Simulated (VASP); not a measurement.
KNbO3:

```xyz
5
Lattice="4.0292 0.0000 0.0000 0.0000 4.0292 0.0000 0.0000 0.0000 4.0292" Properties=species:S:1:pos:R:3 pbc="T T T"
Nb    2.0146    2.0146    2.0146
K     0.0000    0.0000    0.0000
O     2.0146    2.0146    0.0000
O     2.0146    0.0000    2.0146
O     0.0000    2.0146    2.0146
```

Measurements of this composition are mostly on another form, of space group No. 38.

| Quantity | Value |
| --- | --- |
| Program | VASP 6.6.1 |
| Task | relaxation of cell and atoms |
| Functional | rev-vdW-DF2 |
| Potentials or basis | VASP PAW PBE potentials, release 64 (Nb_sv, K_sv, O) |
| Cutoff | 600 eV |
| k mesh | 5 × 5 × 5 |
| Occupations | fermi-dirac, width 0.05 eV |
| Spin | no spin polarisation |

At the start: pressure -3.3 GPa; volume 13.08 Å³/atom.

Q: How do energy, volume and symmetry change on relaxing?

A: Over 3 steps the energy falls by 2.5 meV/atom and the volume is 12.84 Å³/atom (-1.8 %); space group Pm-3m (No. 221, to 0.05 Å).

Step by step:
```tsv
step	energy change (eV)	largest force (eV/Å)	pressure (GPa)	volume (Å³)
1	0.0000	0.0000	-3.28	65.41
2	0.0031	0.0000	3.94	62.91
3	-0.0125	0.0000	-0.02	64.21
```

Final structure:
```
CELL_PARAMETERS angstrom
4.00441 0.00000 0.00000
0.00000 4.00441 0.00000
0.00000 0.00000 4.00441
ATOMIC_POSITIONS crystal
Nb 0.50000 0.50000 0.50000
K 0.00000 0.00000 0.00000
O 0.50000 0.50000 0.00000
O 0.50000 0.00000 0.50000
O 0.00000 0.50000 0.50000
```

Caveat: the PAW data sets were made with another functional, which shifts forces and pressure a little.

Timing: the rev-vdW-DF2 cell relaxation behind this (5 atoms in its input) needed 1.8 min of wall time on one MPI rank of Intel Xeon Platinum 8488C (Sapphire Rapids). The command was `mpirun -np 1 vasp_std > vasp.out`. The host was shared with other jobs.
